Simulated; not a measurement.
# CuPt (R-3m): a series of runs

One crystal, CuPt, is run at these levels: LDA; tasks: single point, equation of state.

All numbers are computed with an electronic-structure code; they aren't measurements. Logs are shortened: lines on timing, memory, paths and dates and some standing lists are left out, and cuts for length are marked.

**1. The crystal as given**

The structure is trigonal, space group R-3m (No. 166). The conventional cell has a = 2.725 Å, b = 2.725 Å, c = 12.733 Å, α = 90.00°, β = 90.00°, γ = 120.00°. Around Pt (site symmetry -3m) lie 6 Cu at 2.64 Å and 6 Pt at 2.72 Å. Around Cu (site symmetry -3m) lie 6 Pt at 2.64 Å and 6 Cu at 2.72 Å.

The cell comes from a database or a generator and needn't be the stable form of this composition.

**2. Single point, LDA, 12.82 Å³/atom (volume scaled by 0.94)**

input.yaml reads:

```yaml
crystal:
  lattice:
    - [1.3344871883, 0.7704665374, 4.1578091473]
    - [-1.3344871883, 0.7704665374, 4.1578091473]
    - [0.0, -1.5409330749, 4.1578091473]
  atoms:
    - { symbol: Pt, position: [0.5, 0.5, 0.5] }
    - { symbol: Cu, position: [0.0, 0.0, 0.0] }
kpoints:
  mp_grid: { grid: [11, 11, 11] }
scf:
  occupations: { method: fermi_dirac, width: 0.05 }
hamiltonian:
  xc: lda
  pseudopotentials: { kind: all_electron, lapw: { basis_error: 0.001 } }
output:
  forces: true
  stress: true
  eigenvalues: true
```

Potentials or basis: all-electron LAPW, scalar-relativistic.

Started as:

```bash
dft run input.yaml --threads 1 --pin off --max-ram 3072MiB --backend cpu --events-out ev --progress --plain --runs-dir out
```

Log:

```text
Warning: RAYON_NUM_THREADS=1 ignored (pool sized by the plan → 1); use --threads N
LAPW: plane waves up to 8.902 Å⁻¹, error target 1.0e-3 eV per atom; small_component_spin mean_spin; Cu in spheres of 1.265 Å, 19 of its electrons in bands, Dirac shells []; Pt in spheres of 1.323 Å, 42 of its electrons in bands, Dirac shells [] (how accurate: hamiltonian.pseudopotentials.lapw.basis_error, Limitations)
Engine: dft, aarch64-unknown-linux-gnu
Pseudopotentials: kind: all_electron
Pseudopotential: Pt, LAPW, valence charge 42, lapw/all_electron/scalar/gaussian/Pt, Koelling and Harmon's equation, gaussian nucleus
Pseudopotential: Cu, LAPW, valence charge 19, lapw/all_electron/scalar/gaussian/Cu, Koelling and Harmon's equation, gaussian nucleus
Functional definition: SPW92
  exchange = slater_x
  correlation = pw_c
Crystal: 2 atoms, lattice volume = 25.650 Å³
Basis set: ecut = 301.93067063784946 eV, 299 PW (Γ), FFT grids on a1−a3, a2−a3, a3, exchange–correlation at level 2
Bands: 37, of which v1, the nominal top of the filled ones, is band 31 counted from 1 (30 counted from 0)
Symmetry: 12 space group operations
Space group: R-3m (ITA 166), of the structure as read, at distance tolerance 2.9e-5 Å
k-points: 146 of 1331
Non-local potential: Pt, projectors of the file, none
Non-local potential: Cu, projectors of the file, none
Initial density: superposition of atomic densities (chi_scale 0.1, normalization cell, long waves kept (reshape's long-wave potential 0.00 eV rms))
Initial wavefunctions: plane waves of lowest kinetic energy (no species holds an atomic orbital)
Functional: x = slater, c = lda
iter 1 solved again at ethr=5.93e-4 eV; its pass at ethr=1.00e-1 eV (dr2=3.61e-1 eV) is discarded
SCF iter   1: F=—  HF=-545645.991381 eV  |F-HF|=—  |Δ(HF+E_count)|=         —  Δρ=4.50e-2  dr2=3.62e-1  ethr=5.93e-4  ⟨swp⟩=2.4  Hψ=34582  notcnv=0
preconditioner: auto → Kerker (q_TF=auto, 3.152 Å⁻¹)  [metal: Δε(μ)=0.010 eV  Ē_g=13.024 eV  σ=0.050 eV  W_gap=0.05  n_scr=16 (ndim 8)  ℏωp=33.6 eV  f_vac=0.000  D(μ)=1.45/eV (n_scr^D=16)]
SCF iter   2: F=—  HF=-545647.392309 eV  |F-HF|=—  |Δ(HF+E_count)|=    1.40e0  Δρ=4.35e-2  dr2=1.06e0  ethr=5.93e-4  ⟨swp⟩=3.0  Hψ=17866  notcnv=0
SCF iter   3: F=—  HF=-545644.892498 eV  |F-HF|=—  |Δ(HF+E_count)|=    2.50e0  Δρ=1.52e-2  dr2=1.01e-1  ethr=5.93e-4  ⟨swp⟩=2.5  Hψ=15895  notcnv=0
SCF iter   4: F=—  HF=-545644.739932 eV  |F-HF|=—  |Δ(HF+E_count)|=   1.53e-1  Δρ=1.12e-2  dr2=4.80e-2  ethr=1.65e-4  ⟨swp⟩=2.0  Hψ=16509  notcnv=0
iter 5 solved again at ethr=7.77e-6 eV; its pass at ethr=7.88e-5 eV (dr2=4.74e-3 eV) is discarded
SCF iter   5: F=—  HF=-545644.708730 eV  |F-HF|=—  |Δ(HF+E_count)|=         —  Δρ=4.31e-3  dr2=4.74e-3  ethr=7.77e-6  ⟨swp⟩=2.0  Hψ=26591  notcnv=0
the basis was enlarged: its passes take 270.5 KiB over the memory plan, 1 of 1 planned eigensolver slots
SCF iter   6: F=—  HF=-545644.707554 eV  |F-HF|=—  |Δ(HF+E_count)|=   1.18e-3  Δρ=2.51e-3  dr2=1.58e-3  ethr=7.77e-6  ⟨swp⟩=2.0  Hψ=15621  notcnv=0
SCF iter   7: F=—  HF=-545644.706861 eV  |F-HF|=—  |Δ(HF+E_count)|=   6.93e-4  Δρ=6.33e-4  dr2=1.02e-4  ethr=2.59e-6  ⟨swp⟩=2.0  Hψ=15597  notcnv=0
SCF iter   8: F=—  HF=-545644.706945 eV  |F-HF|=—  |Δ(HF+E_count)|=   8.47e-5  Δρ=4.96e-4  dr2=1.35e-4  ethr=1.68e-7  ⟨swp⟩=2.0  Hψ=15621  notcnv=0
SCF iter   9: F=—  HF=-545644.706833 eV  |F-HF|=—  |Δ(HF+E_count)|=   1.13e-4  Δρ=8.10e-5  dr2=2.63e-6  ethr=1.68e-7  ⟨swp⟩=2.0  Hψ=15621  notcnv=0
SCF iter  10: F=—  HF=-545644.706830 eV  |F-HF|=—  |Δ(HF+E_count)|=   2.16e-6  Δρ=2.08e-5  dr2=1.63e-7  ethr=4.32e-9  ⟨swp⟩=2.0  Hψ=15621  notcnv=0
SCF iter  11: F=-545644.706830 eV  HF=-545644.706830 eV  |F-HF|=5.47e-9  |Δ(HF+E_count)|=   4.56e-8  Δρ=6.88e-6  dr2=1.22e-8  ethr=2.67e-10  ⟨swp⟩=2.0  Hψ=15621  notcnv=0
SCF 1 converged in 11 iterations: F = -545644.706830 eV  dr2 = 1.22e-8
SCF converged after 11 iterations
Free energy (F): -545644.706830 eV
Harris-Foulkes:  -545644.706830 eV  (|F-HF|=5.47e-9)
Internal energy: -545644.697448 eV  (E = F + TS)
E sigma→0 (E₀):  -545644.702139 eV
Entropy (-TS):   -0.009383 eV (-4.691 meV/atom)
Fermi energy:    24.288512 eV
--- Per-component energies (eV) ---
  E_band       = -3703.828483
  E_kinetic    = 614139.561454
  E_xc         = -11185.369263
  E_electrostatic = -1148598.889639  (all electrons and nuclei)
  E_smearing   = -0.009383  (= −TS)
  E_closure    = 0.000000  (closes the sum)
  E_atoms      = -545632.109050  (free atoms, spherical and without spin; not in F)
  Σ components = -545644.706830   (vs F -545644.706830, Δ=0.00e0)
  Basis errors (estimates in eV, not in F): energy 2.5e-4 per atom: plane waves 2.1e-4 (1.1e-4 summed), levels above the bands 1.1e-142, relativity 7.0e-9, radial functions 4.9e-5, core shells 4.6e-7; eigenvalues (radial functions only) 1.6e-6; not estimated: angular momenta, meshes, grids; target (lapw.basis_error) 1.0e-3; muffin-tin radii Cu 1.265 Å, Pt 1.323 Å
--- Forces (eV/Å), atoms counted from 1 ---
  atom   1  Pt     0.00000000     0.00000000    -0.00000000
  atom   2  Cu     0.00000000     0.00000000    -0.00000000
  max |Σ_I F_I| component: 2.84e-29 eV/Å
--- Stress (GPa, compression-positive) ---
        5.378337       0.000000       0.000000
        0.000000       5.378337       0.000000
        0.000000       0.000000       3.981747
  P = ⅓ Tr σ = 4.9128 GPa (49.128 kbar)
--- Band table (eV; the first three rows and the last of 146) ---
  k-point 0: bands = ["-278.5587", "-278.5587", "-278.5099", "-278.4922", "-278.4922", "-87.0978", "-74.2173", "-44.9695", "-44.8820", "-44.8820", "-42.7929", "-42.7846", "-42.7241", "-42.7241", "-42.7164", "-42.7118", "-42.7118", "-28.2594", "-28.1446", "-28.1446", "14.0962", "17.6413", "20.3954", "20.3954", "21.3065", "21.3065", "21.5227", "22.4824", "22.4824", "24.0711", "24.0711", "24.1139", "30.7016", "39.7552", "43.1241", "43.3788", "43.3788"]
  k-point 1: bands = ["-278.5587", "-278.5587", "-278.5099", "-278.4922", "-278.4922", "-87.0974", "-74.2143", "-44.9690", "-44.8860", "-44.8830", "-42.7926", "-42.7850", "-42.7241", "-42.7240", "-42.7163", "-42.7120", "-42.7119", "-28.2538", "-28.1894", "-28.1555", "14.4134", "17.8657", "20.2240", "20.6146", "21.1513", "21.3715", "21.5773", "22.3602", "22.5221", "22.6897", "23.9737", "25.7720", "30.7751", "40.1746", "41.6857", "43.0271", "43.0477"]
  k-point 2: bands = ["-278.5587", "-278.5587", "-278.5099", "-278.4922", "-278.4922", "-87.0963", "-74.2060", "-44.9676", "-44.8969", "-44.8858", "-42.7919", "-42.7862", "-42.7242", "-42.7237", "-42.7160", "-42.7125", "-42.7120", "-28.3086", "-28.2386", "-28.1844", "15.2963", "18.4261", "19.8877", "20.6030", "21.1520", "21.5894", "21.6673", "21.7381", "22.2738", "22.6907", "23.7126", "27.3929", "31.1662", "38.0091", "41.4236", "42.1890", "42.6417"]
  k-point 145: bands = ["-278.5587", "-278.5587", "-278.5099", "-278.4922", "-278.4922", "-87.0974", "-74.2143", "-44.9683", "-44.8860", "-44.8830", "-42.7927", "-42.7850", "-42.7241", "-42.7240", "-42.7163", "-42.7120", "-42.7119", "-28.2574", "-28.1895", "-28.1556", "15.8201", "17.6738", "20.1831", "20.3851", "20.9553", "21.2778", "21.7146", "21.7987", "22.1589", "22.2928", "23.3375", "23.5679", "37.5717", "40.2965", "40.7609", "43.0044", "43.6190"]
```

It took 55 s on 1 thread of Arm Neoverse V1, shared host; peak memory 0.64 GiB.

Results:

- Free energy: -545644.7068 eV
- Pressure: 4.9 GPa
- Band gap on the k mesh: none (metal or under the smearing width)

**3. Single point, LDA, 13.10 Å³/atom (volume scaled by 0.96)**

input.yaml, as its differences from that of step 2:

```diff
@@ -2,5 +2,5 @@
   lattice:
-    - [1.3344871883, 0.7704665374, 4.1578091473]
-    - [-1.3344871883, 0.7704665374, 4.1578091473]
-    - [0.0, -1.5409330749, 4.1578091473]
+    - [1.3438852951, 0.7758925369, 4.1870904581]
+    - [-1.3438852951, 0.7758925369, 4.1870904581]
+    - [0.0, -1.5517850738, 4.1870904581]
   atoms:
```

Potentials or basis: all-electron LAPW, scalar-relativistic.

Started as:

```bash
dft run input.yaml --threads 1 --pin off --max-ram 3072MiB --backend cpu --events-out ev --progress --plain --runs-dir out
```

Run time: 55 s. Hardware: 1 thread of Arm Neoverse V1, shared host; peak memory 0.64 GiB.

The run converged. Its results:

| Item | Value |
| --- | --- |
| Free energy | -545644.7140 eV |
| Pressure | -0.6 GPa |
| Band gap on the k mesh | none (metal or under the smearing width) |

**4. Single point, LDA, 13.37 Å³/atom (volume scaled by 0.98)**

input.yaml, as its differences from that of step 3:

```diff
@@ -2,5 +2,5 @@
   lattice:
-    - [1.3438852951, 0.7758925369, 4.1870904581]
-    - [-1.3438852951, 0.7758925369, 4.1870904581]
-    - [0.0, -1.5517850738, 4.1870904581]
+    - [1.3531537624, 0.781243689, 4.2159678566]
+    - [-1.3531537624, 0.781243689, 4.2159678566]
+    - [0.0, -1.562487378, 4.2159678566]
   atoms:
```

Started as:

```bash
dft run input.yaml --threads 1 --pin off --max-ram 3072MiB --backend cpu --events-out ev --progress --plain --runs-dir out
```

Wall time 54 s (1 thread of Arm Neoverse V1, shared host); peak memory 0.64 GiB.

Results (log left out):

* Free energy: -545644.7038 eV
* Pressure: -5.4 GPa
* Band gap on the k mesh: none (metal or under the smearing width)

**5. Single point, LDA, 13.64 Å³/atom**

input.yaml, as its differences from that of step 4:

```diff
@@ -2,5 +2,5 @@
   lattice:
-    - [1.3531537624, 0.781243689, 4.2159678566]
-    - [-1.3531537624, 0.781243689, 4.2159678566]
-    - [0.0, -1.562487378, 4.2159678566]
+    - [1.3622969706, 0.7865225227, 4.24445499]
+    - [-1.3622969706, 0.7865225227, 4.24445499]
+    - [0.0, -1.5730450454, 4.24445499]
   atoms:
```

Started as:

```bash
dft run input.yaml --threads 1 --pin off --max-ram 3072MiB --backend cpu --events-out ev --progress --plain --runs-dir out
```

Wall time 58 s (1 thread of Arm Neoverse V1, shared host); peak memory 0.64 GiB.

It converged, with:

| Property | Result |
| --- | --- |
| Free energy | -545644.6781 eV |
| Pressure | -9.6 GPa |
| Band gap on the k mesh | none (metal or under the smearing width) |

**6. Single point, LDA, 13.92 Å³/atom (volume scaled by 1.02)**

input.yaml, as its differences from that of step 5:

```diff
@@ -2,5 +2,5 @@
   lattice:
-    - [1.3622969706, 0.7865225227, 4.24445499]
-    - [-1.3622969706, 0.7865225227, 4.24445499]
-    - [0.0, -1.5730450454, 4.24445499]
+    - [1.3713190678, 0.7917314329, 4.2725647826]
+    - [-1.3713190678, 0.7917314329, 4.2725647826]
+    - [0.0, -1.5834628659, 4.2725647826]
   atoms:
```

Potentials or basis: all-electron LAPW, scalar-relativistic.

Started as:

```bash
dft run input.yaml --threads 1 --pin off --max-ram 3072MiB --backend cpu --events-out ev --progress --plain --runs-dir out
```

Run time: 57 s. Hardware: 1 thread of Arm Neoverse V1, shared host; peak memory 0.64 GiB.

It converged, with:

| Property | Result |
| --- | --- |
| Free energy | -545644.6390 eV |
| Pressure | -13.3 GPa |
| Band gap on the k mesh | none (metal or under the smearing width) |

**7. Single point, LDA, 14.19 Å³/atom (volume scaled by 1.04)**

input.yaml, as its differences from that of step 6:

```diff
@@ -2,5 +2,5 @@
   lattice:
-    - [1.3713190678, 0.7917314329, 4.2725647826]
-    - [-1.3713190678, 0.7917314329, 4.2725647826]
-    - [0.0, -1.5834628659, 4.2725647826]
+    - [1.3802239866, 0.7968726902, 4.3003094872]
+    - [-1.3802239866, 0.7968726902, 4.3003094872]
+    - [0.0, -1.5937453804, 4.3003094872]
   atoms:
```

Started as:

```bash
dft run input.yaml --threads 1 --pin off --max-ram 3072MiB --backend cpu --events-out ev --progress --plain --runs-dir out
```

Wall time 58 s (1 thread of Arm Neoverse V1, shared host); peak memory 0.64 GiB.

Results (log left out):

```yaml
Free_energy: -545644.5881 eV
Pressure: -16.5 GPa
Band_gap_on_the_k_mesh: none (metal or under the smearing width)
```

**8. Single point, LDA, 14.46 Å³/atom (volume scaled by 1.06)**

input.yaml, as its differences from that of step 7:

```diff
@@ -2,5 +2,5 @@
   lattice:
-    - [1.3802239866, 0.7968726902, 4.3003094872]
-    - [-1.3802239866, 0.7968726902, 4.3003094872]
-    - [0.0, -1.5937453804, 4.3003094872]
+    - [1.3890154592, 0.8019484493, 4.327700732]
+    - [-1.3890154592, 0.8019484493, 4.327700732]
+    - [0.0, -1.6038968985, 4.327700732]
   atoms:
```

Started as:

```bash
dft run input.yaml --threads 1 --pin off --max-ram 3072MiB --backend cpu --events-out ev --progress --plain --runs-dir out
```

It took 61 s on 1 thread of Arm Neoverse V1, shared host; peak memory 0.64 GiB.

Results (log left out):

```yaml
Free_energy: -545644.5269 eV
Pressure: -19.4 GPa
Band_gap_on_the_k_mesh: none (metal or under the smearing width)
```

**9. Equation of state, LDA**

Potentials or basis: all-electron LAPW, scalar-relativistic.

This step only gathers the single runs of the series.

What came out:

- Equilibrium volume: 13.07 Å³/atom
- Bulk modulus at fixed shape and positions: 249 GPa
- Pressure derivative of the bulk modulus: 5.2

Energy against volume, from the lowest point:
| volume (Å³/atom) | energy (meV/atom) |
| --- | --- |
| 12.825 | 3.60 |
| 13.098 | 0.00 |
| 13.371 | 5.14 |
| 13.644 | 17.95 |
| 13.916 | 37.50 |
| 14.189 | 62.95 |
| 14.462 | 93.57 |

Caveat: the cell was scaled at fixed shape and fractional positions, which overstates the stiffness of a crystal with free parameters, most of all of layers and chains.
